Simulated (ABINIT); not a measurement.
# Mn3Si (Fm-3m) in ABINIT: reference runs

Reference runs on Mn3Si: the cell as given.

Everything below comes from runs of ABINIT 10.8.3 (patched build). Logs are shortened: lines on timing, memory, paths and dates and some standing lists are left out, and cuts for length are marked. The log counts tension as positive stress, the text compression.

## (1) Starting point

Symmetry: Fm-3m, No. 225, cubic system. Conventional cell: a = 5.722 Å, b = 5.722 Å, c = 5.722 Å, α = 90.00°, β = 90.00°, γ = 90.00°. Mn (site symmetry -43m) has 4 Mn at 2.48 Å and 4 Si at 2.48 Å as nearest neighbours. Around Mn (site symmetry m-3m) lie 8 Mn at 2.48 Å. Si (site symmetry m-3m) is surrounded by 8 Mn at 2.48 Å.

## (2) Single point, PBEsol, collinear spin, ferromagnetic start

The input, run.abi:

```
pp_dirpath "./"
pseudos "Mn.GGA_PBE-JTH.xml, Si.GGA_PBE-JTH.xml"

acell 4.0460650019 4.0460650019 4.0460650019 Angstrom
rprim
     0.0000000000     0.7071067812     0.7071067812
     0.7071067812     0.0000000000     0.7071067812
     0.7071067812     0.7071067812     0.0000000000
ntypat 2
znucl 25 14
natom 4
typat 1 1 1 2
xred
     0.7500000000     0.7500000000     0.7500000000
     0.2500000000     0.2500000000     0.2500000000
     0.5000000000     0.5000000000     0.5000000000
     0.0000000000     0.0000000000     0.0000000000

ecut 26.0
pawecutdg 48.0
pawxcdev 0

kptopt 1
ngkpt 8 8 8
nshiftk 1
shiftk 0.0 0.0 0.0

ixc -116133

nband 33
occopt 3
tsmear 0.00183747

nsppol 2
spinat
     0.0000000000     0.0000000000     4.0000000000
     0.0000000000     0.0000000000     4.0000000000
     0.0000000000     0.0000000000     4.0000000000
     0.0000000000     0.0000000000     0.0000000000

nstep 100
tolvrs 1.0e-9

iomode 3
prtwf 0
prtden 0
prteig 0
prtebands 0
```

Potentials or basis: JTH PAW PBE v2.0.

Launch:

```bash
abinit run.abi > log 2>&1
```

run.abo:

```text
.Version 10.8.3 of ABINIT
 Symmetries : space group Fm -3 m (#225); Bravais cF (face-center cubic)
================================================================================
 Values of the parameters that define the memory need of the present run
     intxc =       0    ionmov =       0      iscf =      17    lmnmax =      18
     lnmax =       6     mgfft =      36  mpssoang =       3    mqgrid =    3001
     natom =       4  nloc_mem =       2    nspden =       2   nspinor =       1
    nsppol =       2      nsym =      48    n1xccc =       1    ntypat =       2
    occopt =       3   xclevel =       2
       mpw =        2018          nfft =       46656          nkpt =          29
 PAW method is used; the additional fine FFT grid is defined by:
   mgfftf=        48    nfftf =    110592
================================================================================
================================================================================

--------------------------------------------------------------------------------
------------- Echo of variables that govern the present computation ------------
--------------------------------------------------------------------------------
 -outvars: echo values of preprocessed input variables --------
            acell      7.6459547412E+00  7.6459547412E+00  7.6459547412E+00 Bohr
              amu      5.49380500E+01  2.80855000E+01
             ecut      2.60000000E+01 Hartree
              ixc     -116133
         kptrlatt        8    0    0      0    8    0      0    0    8
          kptrlen      6.11676379E+01
            natom           4
            nband          33
            ngfft          36      36      36
          ngfftdg          48      48      48
             nkpt          29
           nspden           2
           nsppol           2
            nstep         100
             nsym          48
           ntypat           2
           occopt           3
        pawecutdg      4.80000000E+01 Hartree
         pawxcdev           0
           prtden           0
        prtebands           0
           prteig           0
            prtwf           0
            rprim      0.0000000000E+00  7.0710678120E-01  7.0710678120E-01
                       7.0710678120E-01  0.0000000000E+00  7.0710678120E-01
                       7.0710678120E-01  7.0710678120E-01  0.0000000000E+00
          spgroup         225
           spinat      0.0000000000E+00  0.0000000000E+00  4.0000000000E+00
                       0.0000000000E+00  0.0000000000E+00  4.0000000000E+00
                       0.0000000000E+00  0.0000000000E+00  4.0000000000E+00
                       0.0000000000E+00  0.0000000000E+00  0.0000000000E+00
           tolvrs      1.00000000E-09
           tsmear      1.83747000E-03 Hartree
            typat      1  1  1  2
           useylm           1
           xangst      4.2915000000E+00  4.2915000000E+00  4.2915000000E+00
                       1.4305000000E+00  1.4305000000E+00  1.4305000000E+00
                       2.8610000000E+00  2.8610000000E+00  2.8610000000E+00
                       0.0000000000E+00  0.0000000000E+00  0.0000000000E+00
            xcart      8.1097596694E+00  8.1097596694E+00  8.1097596694E+00
                       2.7032532231E+00  2.7032532231E+00  2.7032532231E+00
                       5.4065064463E+00  5.4065064463E+00  5.4065064463E+00
                       0.0000000000E+00  0.0000000000E+00  0.0000000000E+00
             xred      7.5000000000E-01  7.5000000000E-01  7.5000000000E-01
                       2.5000000000E-01  2.5000000000E-01  2.5000000000E-01
                       5.0000000000E-01  5.0000000000E-01  5.0000000000E-01
                       0.0000000000E+00  0.0000000000E+00  0.0000000000E+00
            znucl       25.00000   14.00000

================================================================================

 chkinp: Checking input parameters for consistency.

================================================================================
== DATASET  1 ==================================================================

--- !DatasetInfo
iteration_state: {dtset: 1, }
dimensions: {natom: 4, nkpt: 29, mband: 33, nsppol: 2, nspinor: 1, nspden: 2, mpw: 2018, }
cutoff_energies: {ecut:  26.0, pawecutdg:  48.0, }
electrons: {nelect:   4.90000000E+01, charge:   0.00000000E+00, occopt:   3.00000000E+00, tsmear:   1.83747000E-03, }
meta: {optdriver: 0, ionmov: 0, optcell: 0, iscf: 17, paral_kgb: 0, }
...

 Real(R)+Recip(G) space primitive vectors, cartesian coordinates (Bohr,Bohr^-1):
 R(1)=  0.0000000  5.4065064  5.4065064  G(1)= -0.0924812  0.0924812  0.0924812
 R(2)=  5.4065064  0.0000000  5.4065064  G(2)=  0.0924812 -0.0924812  0.0924812
 R(3)=  5.4065064  5.4065064  0.0000000  G(3)=  0.0924812  0.0924812 -0.0924812
 Unit cell volume ucvol=  3.1606774E+02 bohr^3
 Angles (23,13,12)=  6.00000000E+01  6.00000000E+01  6.00000000E+01 degrees

 Coarse grid specifications (used for wave-functions):

 getcut: wavevector=  0.0000  0.0000  0.0000  ngfft=  36  36  36
         ecut(hartree)=     26.000   => boxcut(ratio)=   2.05125

 Fine grid specifications (used for densities):

 getcut: wavevector=  0.0000  0.0000  0.0000  ngfft=  48  48  48
         ecut(hartree)=     48.000   => boxcut(ratio)=   2.01291

--- Pseudopotential description ------------------------------------------------
[... 92 lines left out ...]
    Atom    Radius    up_density   dn_density  Total(up+dn)  Diff(up-dn)
    1 Mn   2.11192     6.265783     7.087785     13.353568    -0.822002
    2 Mn   2.11192     6.265783     7.087785     13.353568    -0.822002
    3 Mn   2.11192     7.925060     5.358084     13.283144     2.566976
    4 Si   1.90945     0.780937     0.746224      1.527161     0.034713
 ------------------------------------------------------------------------------------------------------------
  Sum:                21.237562    20.279878     41.517440     0.957685
 Total magnetization (from the atomic spheres):                0.957685
 Total magnetization (exact up - dn):                          1.011669

================================================================================

 ----iterations are completed or convergence reached----

 Mean square residual over all n,k,spin=   37.613E-10; max=  56.505E-07
 reduced coordinates (array xred) for    4 atoms
       0.750000000000      0.750000000000      0.750000000000
       0.250000000000      0.250000000000      0.250000000000
       0.500000000000      0.500000000000      0.500000000000
       0.000000000000      0.000000000000      0.000000000000
 rms dE/dt=  8.0334E-31; max dE/dt=  1.0518E-30; dE/dt below (all hartree)
    1       0.000000000000     -0.000000000000      0.000000000000
    2       0.000000000000      0.000000000000     -0.000000000000
    3       0.000000000000      0.000000000000      0.000000000000
    4       0.000000000000      0.000000000000      0.000000000000

 cartesian coordinates (angstrom) at end:
    1      4.29150000002922     4.29150000002922     4.29150000002922
    2      1.43050000000974     1.43050000000974     1.43050000000974
    3      2.86100000001948     2.86100000001948     2.86100000001948
    4      0.00000000000000     0.00000000000000     0.00000000000000

 cartesian forces (hartree/bohr) at end:
    1      0.00000000000000    -0.00000000000000     0.00000000000000
    2      0.00000000000000     0.00000000000000    -0.00000000000000
    3     -0.00000000000000     0.00000000000000     0.00000000000000
    4     -0.00000000000000     0.00000000000000     0.00000000000000
 frms,max,avg= 1.2636137E-31 2.6750084E-31   0.000E+00  0.000E+00  0.000E+00 h/b

 cartesian forces (eV/Angstrom) at end:
    1      0.00000000000000    -0.00000000000000     0.00000000000000
    2      0.00000000000000     0.00000000000000    -0.00000000000000
    3     -0.00000000000000     0.00000000000000     0.00000000000000
    4     -0.00000000000000     0.00000000000000     0.00000000000000
 frms,max,avg= 6.4977631E-30 1.3755446E-29   0.000E+00  0.000E+00  0.000E+00 e/A
 length scales=  7.645954741212  7.645954741212  7.645954741212 bohr
              =  4.046065001900  4.046065001900  4.046065001900 angstroms
 Fermi (or HOMO) energy (hartree) =   0.36603   Average Vxc (hartree)=  -0.46912
 Magnetization (Bohr magneton)=  1.01166923E+00
 Total spin up =  2.50058346E+01   Total spin down =  2.39941654E+01
 Eigenvalues (hartree) for nkpt=  29  k points, SPIN UP:
 kpt#   1, nband= 33, wtk=  0.00195, kpt=  0.0000  0.0000  0.0000 (reduced coord)
  -2.58285   -2.51045   -2.50955   -1.43906   -1.43906   -1.43906   -1.36893   -1.36893
  -1.36893   -1.36541   -1.36541   -1.36541   -0.04094    0.22378    0.22378    0.23302
   0.23302    0.23302    0.26990    0.26990    0.26990    0.36243    0.36243    0.39441
   0.39441    0.39441    0.41315    0.41315    0.49053    0.53981    0.53981    0.53981
   0.58501
      occupation numbers for kpt#   1
   1.00000    1.00000    1.00000    1.00000    1.00000    1.00000    1.00000    1.00000
   1.00000    1.00000    1.00000    1.00000    1.00000    1.00000    1.00000    1.00000
   1.00000    1.00000    1.00000    1.00000    1.00000    0.87630    0.87630    0.00000
   0.00000    0.00000    0.00000    0.00000    0.00000    0.00000    0.00000    0.00000
   0.00000
 prteigrs : prtvol=0 or 1, do not print more k-points.

 Eigenvalues (hartree) for nkpt=  29  k points, SPIN DOWN:
 kpt#   1, nband= 33, wtk=  0.00195, kpt=  0.0000  0.0000  0.0000 (reduced coord)
  -2.54293   -2.54184   -2.47828   -1.40048   -1.40048   -1.40048   -1.39799   -1.39799
  -1.39799   -1.33608   -1.33608   -1.33608   -0.03901    0.21879    0.21879    0.21879
   0.24305    0.24305    0.31577    0.31577    0.31577    0.36803    0.36803    0.36803
   0.39282    0.39282    0.43282    0.43282    0.50328    0.52550    0.52550    0.52550
   0.60608
      occupation numbers for kpt#   1
   1.00000    1.00000    1.00000    1.00000    1.00000    1.00000    1.00000    1.00000
   1.00000    1.00000    1.00000    1.00000    1.00000    1.00000    1.00000    1.00000
   1.00000    1.00000    1.00000    1.00000    1.00000    0.25168    0.25168    0.25168
   0.00000    0.00000    0.00000    0.00000    0.00000    0.00000    0.00000    0.00000
   0.00000
 prteigrs : prtvol=0 or 1, do not print more k-points.

--- !EnergyTerms
iteration_state     : {dtset: 1, }
comment             : Components of total free energy in Hartree
kinetic             :  4.01128831744302E+01
hartree             :  7.14504606131218E+01
xc                  : -1.37272737450108E+01
Ewald energy        : -2.17492316441341E+02
psp_core            :  1.46124776623734E+01
local_psp           : -1.89947675282974E+02
PAW spherical_terms : -2.32769391593736E+01
internal            : -3.18268383178774E+02
'-kT*entropy'       : -7.41879039326540E-04
total_energy        : -3.18269125057813E+02
total_energy_eV     : -8.66054409211859E+03
...

--- !EnergyTermsDC
iteration_state     : {dtset: 1, }
comment             : '"Double-counting" decomposition of free energy'
band_energy         : -3.36437783078345E+01
Ewald energy        : -2.17492316441341E+02
psp_core            :  1.46124776623734E+01
xc_dc               : -6.86081361967454E+01
PAW spherical_terms : -1.31366301690731E+01
internal            : -3.18268383452620E+02
'-kT*entropy'       : -7.41879039326540E-04
total_energy_dc     : -3.18269125331660E+02
total_energy_dc_eV  : -8.66054409957033E+03
...

--- !EnergyTermsWithPAWCore
iteration_state     : {dtset: 1, }
comment             : 'Components of total free energy, including PAW core contributions'
Total energy        : -3.76216168317941E+03
Total energy DC     : -3.76216168345326E+03
Total energy (eV)   : -1.02373634680825E+05
Total energy DC (eV): -1.02373634688277E+05
...

 Cartesian components of stress tensor (hartree/bohr^3)
  sigma(1 1)=  5.07440461E-04  sigma(3 2)=  0.00000000E+00
  sigma(2 2)=  5.07440461E-04  sigma(3 1)=  0.00000000E+00
  sigma(3 3)=  5.07440461E-04  sigma(2 1)=  0.00000000E+00

-Cartesian components of stress tensor (GPa)         [Pressure= -1.4929E+01 GPa]
- sigma(1 1)=  1.49294138E+01  sigma(3 2)=  0.00000000E+00
- sigma(2 2)=  1.49294138E+01  sigma(3 1)=  0.00000000E+00
- sigma(3 3)=  1.49294138E+01  sigma(2 1)=  0.00000000E+00

== END DATASET(S) ==============================================================
================================================================================

 -outvars: echo values of variables after computation  --------
            acell      7.6459547412E+00  7.6459547412E+00  7.6459547412E+00 Bohr
           etotal     -3.1826912533E+02
            fcart      2.4318257796E-32 -2.6750083576E-31  1.2159128898E-31
                       1.2159128898E-31  2.1886432017E-31 -1.7022780457E-31
                      -7.2954773389E-32  2.4318257796E-32  2.4318257796E-32
                      -7.2954773389E-32  2.4318257796E-32  2.4318257796E-32
            rprim      0.0000000000E+00  7.0710678120E-01  7.0710678120E-01
                       7.0710678120E-01  0.0000000000E+00  7.0710678120E-01
                       7.0710678120E-01  7.0710678120E-01  0.0000000000E+00
           strten      5.0744046080E-04  5.0744046080E-04  5.0744046080E-04
                       0.0000000000E+00  0.0000000000E+00  0.0000000000E+00
           xangst      4.2915000000E+00  4.2915000000E+00  4.2915000000E+00
                       1.4305000000E+00  1.4305000000E+00  1.4305000000E+00
                       2.8610000000E+00  2.8610000000E+00  2.8610000000E+00
                       0.0000000000E+00  0.0000000000E+00  0.0000000000E+00
             xred      7.5000000000E-01  7.5000000000E-01  7.5000000000E-01
                       2.5000000000E-01  2.5000000000E-01  2.5000000000E-01
                       5.0000000000E-01  5.0000000000E-01  5.0000000000E-01
                       0.0000000000E+00  0.0000000000E+00  0.0000000000E+00
 Calculation completed.
```

It took 14 min on 1 thread of Arm Neoverse V2, shared host; peak memory 0.24 GiB.

Results:

| Quantity | Value |
| --- | --- |
| Free energy | -8660.5441 eV |
| Pressure | -14.9 GPa |
| Band gap on the k mesh | none (metal or under the smearing width) |
| Net moment | 1.01 μB per cell |
| Site moments | Mn -0.82, +2.57; Si +0.03 μB |
| Valence electrons inside the program's atomic spheres | Mn 13.35, 13.28; Si 1.53 |

Caveat: the PAW data sets were made with another functional, which shifts forces and pressure a little.
